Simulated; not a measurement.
## Ti2AlC as a strained film

Computed with an electronic-structure code, DFT r2SCAN, scalar-relativistic, plane waves, PAW. Settings: 500 eV cutoff, 12×12×4 k-mesh, Gaussian smearing of 0.10 eV, no spin polarisation.

The relaxed crystal:

```yaml
crystal:
  lattice:
    - [3.05474, 0.00000, 0.00000]
    - [-1.52737, 2.64548, 0.00000]
    - [0.00000, 0.00000, 13.71823]
  atoms:
    - { symbol: Ti, position: [0.33333, 0.66667, 0.08346] }
    - { symbol: Ti, position: [0.66667, 0.33333, 0.58346] }
    - { symbol: Ti, position: [0.66667, 0.33333, 0.91654] }
    - { symbol: Ti, position: [0.33333, 0.66667, 0.41654] }
    - { symbol: Al, position: [0.33333, 0.66667, 0.75000] }
    - { symbol: Al, position: [0.66667, 0.33333, 0.25000] }
    - { symbol: C, position: [0.00000, 0.00000, 0.00000] }
    - { symbol: C, position: [0.00000, 0.00000, 0.50000] }
```

The a-b plane is strained alike in both directions, as on a substrate, while c and the atoms relax within the symmetry that the strain leaves. Stress is positive in compression; energies are free energies at the smearing used, per atom. In a metal the modulus and the response of c depend on the k mesh and the smearing, and in simple metals such as Al they can be off by tens of per cent.

```
strain (%) c (Å)  σ in plane (GPa)  ΔE (meV/atom)
      -3.0  13.8953             12.23          30.36
      -1.5  13.8042              5.82           7.40
      +0.0  13.7182              0.03           0.00
      +1.5  13.6325             -5.11           6.75
      +3.0  13.5485             -9.67          26.29
```

Problem. Get the biaxial modulus twice, from the stresses and from the energies of the innermost pair.

Solution. From stress: M = −Δσ/Δε = (5.82 − (-5.11)) / 0.030 = 364 GPa. Two in-plane directions each store σε/2, so the energy density is Mε²: M = (mean ΔE)/(V ε²) = 7.07 meV / (13.858 Å³ × 0.015²) × 0.16022 GPa Å³/meV = 364 GPa. The two agree.

Problem. How well does Mε², with M from the stresses, predict the outermost points?

Solution. 28.4 meV predicted against 30.4 computed at -3.0 %; 28.4 meV predicted against 26.3 computed at +3.0 %. Compression costs more than stretching, the usual sign of bonds that stiffen as they shorten.

Problem. How does c respond, and up to what thickness can a film with 1 % or 2 % misfit stay coherent on a thick substrate?

Solution. c answers with ε_c = −0.42 ε. In an isotropic solid that ratio is 2ν/(1 − ν), so ν = r/(2 + r) = 0.17. A film of thickness h stores Mε²h per area, 36.4 mJ/m² per nm at 1 %. The Matthews–Blakeslee balance for pure edge misfit dislocations, h = b/(8πf(1 + ν)) × (ln(h/b) + 1), with b taken as the in-plane vector a = 3.05 Å, solved by iteration, gives 3.6 nm at f = 1 % and 1.2 nm at 2 %. This is an isotropic estimate in which the moduli cancel; the real Burgers vector, glide system, anisotropy and slow kinetics can shift it by a factor of a few, mostly upward.

Ti2AlC resists in-plane strain strongly, with a biaxial modulus of 364 GPa, and the stress increments shrink steadily from compression to tension. The stiffness probably comes mainly from the carbide slabs, where directional Ti d–C p bonds form a network of edge-sharing octahedra, while the Ti–Al bonds between them are weaker. Stretching the plane lengthens these bonds and reduces orbital overlap, which accounts for the softening.

The c axis contracts at every step towards tension, but too little to conserve volume. This is typical of directional bonding, which resists changes in bond angle as well as in length. How the contraction divides between carbide slabs and aluminium layers can't be read from c alone.

For a film with c along its normal, the easy basal slip plane lies parallel to the interface, and equal biaxial stress exerts no resolved shear on it. Misfit relief therefore needs non-basal slip, climb or another mechanism such as cracking, so the estimated thicknesses mark where relaxation begins to pay energetically, not where it must occur.

Wall times with 8 atoms in the input, where recorded: r2SCAN single point, 17 s on 2 threads of Arm Neoverse V1; r2SCAN cell relaxation (4 runs), 56 to 81 s each on 2 threads of Arm Neoverse V2. Launch command: `dft run input.yaml --threads 2 --pin off --max-ram 5120MiB --backend cpu --events-out ev --progress --plain --runs-dir out`. The times give a sense of scale, and aren't a controlled comparison. The hosts were shared, and the program was a development build.
